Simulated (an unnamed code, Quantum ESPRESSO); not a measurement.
**PdCu and the pressure, program beside program**

The cell as given:

The structure is cubic, space group Pm-3m (No. 221). Conventional cell: a = 2.988 Å, b = 2.988 Å, c = 2.988 Å, α = 90.00°, β = 90.00°, γ = 90.00°. Pd (site symmetry m-3m) is surrounded by 8 Cu at 2.59 Å. Cu (site symmetry m-3m) is surrounded by 8 Pd at 2.59 Å.

Kept alike: task relaxation of cell and atoms; functional PBEsol; k mesh 9 × 9 × 9; occupations fermi-dirac, width 0.05 eV; no spin polarisation. The mesh is that of the run's cell of 2 atoms. No spin-orbit coupling.

- A: unnamed code, all-electron LAPW, scalar-relativistic
- B: Quantum ESPRESSO, GBRV 1.5 PBEsol, cutoff 871 eV

| pressure (GPa) | A: volume (Å³/atom) | B: volume (Å³/atom) |
| --- | --- | --- |
| 0 | 12.991 | 13.021 |
| 5 | 12.667 | 12.696 |
| 10 | 12.386 | 12.414 |
| 20 | 11.915 | 11.942 |
| 30 | 11.529 | 11.555 |

Values hold for each row's relaxed cell, which stops near the pressure aimed at. The runs follow the start's structure, whether or not it is the stable one at these pressures.

Problem. How large is the effect of the pressure, and do the programs agree on it?

Solution. From 0 to 30 GPa the volume moves by -1.462 in A, -1.466 in B (Å³/atom). Row by row the programs differ by 0.026 to 0.030, and over this span the shifts, as printed, agree within 1 %.

Wall-clock times with 2 atoms in the input: PBEsol cell relaxation in the unnamed code (5 runs), 25 to 38 s each on one thread. They ran on Arm Neoverse V2. Each time covers all that its run computed. The hosts were shared, so the times are rough. The unnamed code was a development build. The version of Quantum ESPRESSO was 7.5.
